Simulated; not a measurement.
# PdTe (TePd-type): zero-pressure volume and bulk modulus with r²SCAN + D3(BJ)-ATM

One table from this session's results is given with a row withheld; the runs are named, their logs left out.

Method: DFT r²SCAN + D3(BJ)-ATM, scalar-relativistic, plane waves, PAW.

### The starting structure

Symmetry: P6_3/mmc, No. 194, hexagonal system. The conventional cell has a = 4.163 Å, b = 4.163 Å, c = 5.643 Å, α = 90.00°, β = 90.00°, γ = 120.00°. Te (site symmetry -6m2) has 6 Pd at 2.79 Å in its first shell of neighbours. Around Pd (site symmetry -3m) lie 6 Te at 2.79 Å and 2 Pd at 2.82 Å.

As a file:

```
CELL_PARAMETERS angstrom
4.16280 0.00000 0.00000
-2.08140 3.60509 0.00000
0.00000 0.00000 5.64278
ATOMIC_POSITIONS crystal
Te 0.33333 0.66667 0.25000
Te 0.66667 0.33333 0.75000
Pd 0.00000 0.00000 0.00000
Pd 0.00000 0.00000 0.50000
```

An earlier run on this cell at PBE gave 4.38 GPa at 21.171 Å³/atom (6×6×4 mesh), no gap, no moment left. The cell is compressed at this level.

Set-up of the first run:

The input, input.yaml:

```yaml
crystal:
  lattice:
    - [4.1627984364, 1.0e-10, 0.0]
    - [-2.0813992183, 3.6050891967, 0.0]
    - [0.0, 0.0, 5.6427756867]
  atoms:
    - { symbol: Te, position: [0.3333333333, 0.6666666667, 0.25] }
    - { symbol: Te, position: [0.6666666667, 0.3333333333, 0.75] }
    - { symbol: Pd, position: [0.0, 0.0, 0.0], spin: 0.05 }
    - { symbol: Pd, position: [0.0, 0.0, 0.5], spin: 0.05 }
basis:
  ecutwfc: 500
  ecutrho_ratio: 4
kpoints:
  mp_grid: { grid: [6, 6, 4] }
hamiltonian:
  xc: r2scan
  dispersion: d3bjatm
scf:
  occupations: { method: gaussian, width: 0.05 }
output:
  forces: true
  stress: true
  eigenvalues: true
  populations: true
magnetization:
  spin_polarized: true
relax:
  f_tol: 0.02
  max_steps: 40
  cell: { stress_tol: 0.2, fix: [volume] }
checkpoint:
  read: start.run
  write: ck
  compress: false
  write_wavefunctions: false
  write_every: 100000
```

start.run holds the state of a PBE run on this cell.

Started as:

```
$ dft run input.yaml --threads 4 --pin off --max-ram 8192MiB --backend cpu --events-out ev --progress --plain --runs-dir out
```

Among the steps run: At the given cell; Stepping to 21.370 Å³/atom; Stepping to 21.437 Å³/atom; Volume × 0.98 of the new zero; Volume × 1.02 of the new zero; Volume × 0.96 of the new zero; Volume × 1.04 of the new zero.

One of the session's tables, all rows but one given; the rest of the session is left out.

It belongs to the step «Energy and pressure against volume». 

| volume (Å³/atom) | energy (meV/atom) | pressure (GPa) |
| --- | --- | --- |
| 20.579 | 12.75 | 4.96 |
| 21.008 | ? | ? |
| 21.437 | 0.00 | 0.00 |
| 21.865 | 2.82 | -2.06 |
| 22.294 | 10.81 | -3.85 |

Estimate the missing values for volume (Å³/atom) = 21.008.

Worked estimate for «energy (meV/atom)». A straight line through the neighbours (20.579, 12.75) and (21.437, 0.00) gives 12.75 + (0.00 − 12.75) × (21.008 − 20.579) / (21.437 − 20.579) = 6.38; a parabola fitted to 3 rows on both sides gives 3.31.

As computed: energy (meV/atom): 3.07; pressure (GPa): 2.32. In «energy (meV/atom)» the line misses by +3.31 and the parabola by +0.24.

To keep in mind: Warnings in the runs' records: seeded moment not kept.

Cost: 8 of the runs behind this (inputs of 4 atoms) took 6.5 to 26 s of wall time each (median 20 s), on 4 threads of Arm Neoverse V1. For example: PBE fixed-volume relaxation, 6.5 s. The hosts were shared with other jobs. The program was a development build.
